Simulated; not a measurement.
**Convergence of ThN**

```
Th N
1.0
     0.00000    2.57500    2.57500
     2.57500    0.00000    2.57500
     2.57500    2.57500    0.00000
Th N
1 1
Direct
  0.50000 0.50000 0.50000
  0.00000 0.00000 0.00000
```

Atom numbers follow the list: Th1, N2.

The cell is COD entry 1538279, as deposited and not checked against the literature; nothing was relaxed.

No spin–orbit coupling, which matters for the heavy atoms here.

These are results of DFT, PBE, all-electron LAPW, scalar-relativistic, not measurements.

Sampling and basis: a Γ-centred 10×10×10 k mesh, Fermi–Dirac smearing of 0.03 eV, basis error target 0.5 meV/atom, no spin polarisation. One setting is then changed at a time.

```tsv
basis error target (meV/atom)	free energy less the base's (meV/atom)	P (GPa)	cutoff chosen (eV)
0.5 (base)	0.0	2.50	253
3	1.1	2.51	202
10	3.8	2.54	171
30	?	?	145
0.1	-0.1	2.50	303
```

Problem. Fill in "free energy less the base's (meV/atom)" for the row "30".

Solution. 11.3.

Problem. Give the missing entry: row "30", column "P (GPa)".

Solution. 2.62.

Timing: 5 timed runs behind this (inputs of 2 atoms) took 4.9 to 25 s of wall time each (median 8.7 s), on one thread (processor not recorded). The program was a development build.
